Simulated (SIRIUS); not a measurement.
# Cu in SIRIUS: convergence with wave cutoff

Cu:

```
Cu
1.0
     0.00000    1.80750    1.80750
     1.80750    0.00000    1.80750
     1.80750    1.80750    0.00000
Cu
1
Direct
  0.00000 0.00000 0.00000
```

* Program: SIRIUS 7.10.0
* Task: single point
* Functional: PBE
* Potentials or basis: PseudoDojo 0.5 PBE stringent (scalar relativistic)
* Cutoff: 354 eV
* Density cutoff: 1416 eV
* k mesh: 13 × 13 × 13
* Occupations: gaussian, width 0.05 eV
* Spin: no spin polarisation

These are the settings of the first run; the series varies wave cutoff, with any setting tied to it.

Hardware: 1 thread of Arm Neoverse V1, with other jobs on the host.

**Question.** The values tried are 353.9 eV, 509.6 eV, 693.6 eV, 905.9 eV, 1146.6 eV, 1415.5 eV, 1872 eV, 2392.3 eV, loosest first. From which on does the energy stay within 1 meV/atom of the tightest run that finished?

**Answer.** From 1872 eV on.

```tsv
wave cutoff	energy less the tightest run, at zero smearing (meV/atom)	SCF cycles	CPU time (s)	peak memory (GiB)
353.9 eV	337794.82	14	9.7	0.16
509.6 eV	128969.00	16	16	0.19
693.6 eV	33642.84	18	20	0.21
905.9 eV	4321.62	17	31	0.24
1146.6 eV	144.76	17	29	0.27
1415.5 eV	1.67	18	55	0.32
1872 eV	0.54	18	80	0.41
2392.3 eV	0.00	16	120	0.52
```

The tightest run that finished is the yardstick and may itself not be fully converged.
